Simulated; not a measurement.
SbAs:

```
Sb As
1.0
     2.01275    1.16206    3.61233
    -2.01275    1.16206    3.61233
     0.00000   -2.32412    3.61233
Sb As
1 1
Direct
  0.50000 0.50000 0.50000
  0.00000 0.00000 0.00000
```

Measurements of this composition are mostly on another form, of space group No. 160.

| Item | Value |
| --- | --- |
| Program | unnamed code |
| Task | relaxation of cell and atoms |
| Functional | r2SCAN |
| Potentials or basis | built-in PAW |
| Cutoff | 500 eV (not typed: the program's choice for these potentials) |
| k mesh | 8 × 8 × 8 |
| Occupations | fermi-dirac, width 0.05 eV |
| Spin | no spin polarisation |

At the start: volume 25.35 Å³/atom.

Question: Where does the relaxation end?

Answer: It ends after 6 steps and the volume is 24.46 Å³/atom (-3.5 %); space group Fm-3m (No. 225, to 0.05 Å).

The path:
| step | energy change (eV) | largest force (eV/Å) | volume (Å³) |
| --- | --- | --- | --- |
| 1 | 0.0000 | 0.0000 | 50.69 |
| 2 | -0.0466 | 0.0000 | 48.07 |
| 3 | -0.0567 | 0.0000 | 48.90 |
| 4 | -0.0569 | 0.0000 | 48.92 |
| 5 | -0.0569 | 0.0000 | 48.93 |
| 6 | -0.0568 | 0.0000 | 48.93 |

Final structure:
```
Sb As
1.0
     2.05200    1.18472    3.35434
    -2.05200    1.18472    3.35434
     0.00000   -2.36944    3.35434
Sb As
1 1
Direct
  0.50000 0.50000 0.50000
  0.00000 0.00000 0.00000
```

Caveat: the plane-wave basis is chosen anew once the cell has moved, so the energies of steps on either side of that aren't comparable; the PAW data sets come from PBE, with cores solved anew for the run's functional, which leaves a small shift of forces and pressure.

Cost: the r2SCAN cell relaxation behind this (2 atoms in its input) took 27 s of wall time on 2 threads of Arm Neoverse V2, with a peak memory of 0.51 GiB. The command was `dft run input.yaml --threads 2 --pin off --max-ram 5632MiB --backend cpu --events-out ev --progress --plain --runs-dir out`. The host was shared with other jobs. The program was a development build.
